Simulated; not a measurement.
Crystal: EuMg2Bi2.

```
CELL_PARAMETERS angstrom
4.77160 0.00000 0.00000
-2.38580 4.13233 0.00000
0.00000 0.00000 7.83650
ATOMIC_POSITIONS crystal
Bi 0.33333 0.66667 0.75008
Bi 0.66667 0.33333 0.24992
Eu 0.00000 0.00000 0.00000
Mg 0.33333 0.66667 0.37240
Mg 0.66667 0.33333 0.62760
```

Base run:

| Quantity | Value |
| --- | --- |
| Program | unnamed code |
| Functional | r2SCAN |
| Potentials or basis | built-in PAW |
| Cutoff | 500 eV |
| Density cutoff | 2000 eV |
| k mesh | 5 × 5 × 3 |
| Occupations | fermi-dirac, width 0.05 eV |
| Spin | collinear spin, ferromagnetic start |
| Starting moments | [0.0, 0.0, 7.0, 0.0, 0.0] μB |
| Hubbard terms | Eu f U = 3 eV |

Its results: band gap on the k mesh 0.73 eV, indirect (least direct gap 0.82 eV); pressure 0.8 GPa; net moment 7.00 μB per cell; site moments Bi -0.02; Eu +6.97; Mg -0.01 μB; largest force 0.018 eV/Å.

Task: The run is repeated on the same cell with these changes: hubbard terms from Eu f U = 3 eV to Eu f U = 6 eV. What comes out?

Result: Band gap on the k mesh 0.85 eV, indirect (least direct gap 0.93 eV); pressure 0.9 GPa; net moment 7.00 μB per cell; site moments Bi -0.02; Eu +6.98; Mg -0.01 μB; largest force 0.025 eV/Å.

Caveats: the magnetic or orbital state may not be the lowest; odd divisions of the mesh miss points on the zone boundary, where band edges often lie, so the gap on the mesh can be too wide; spin-orbit coupling is left out, which as a rule narrows the gap of such compounds by several tenths of an eV; the PAW data sets come from PBE, with cores solved anew for the run's functional, which leaves a small shift of forces and pressure; the density of states is complete only up to the lowest level of the last band computed.

A k mesh can miss the band edges.

Not every run made on this cell is shown here.

Cost: of two timed runs behind this (inputs of 5 atoms), the shorter needed 34 s of wall time and the longer 39 s, on 2 threads of Arm Neoverse V2. Launch command: `dft run input.yaml --threads 2 --pin off --max-ram 5632MiB --backend cpu --events-out ev --progress --plain --runs-dir out`. The hosts were shared, so the times are rough. The program was a development build.
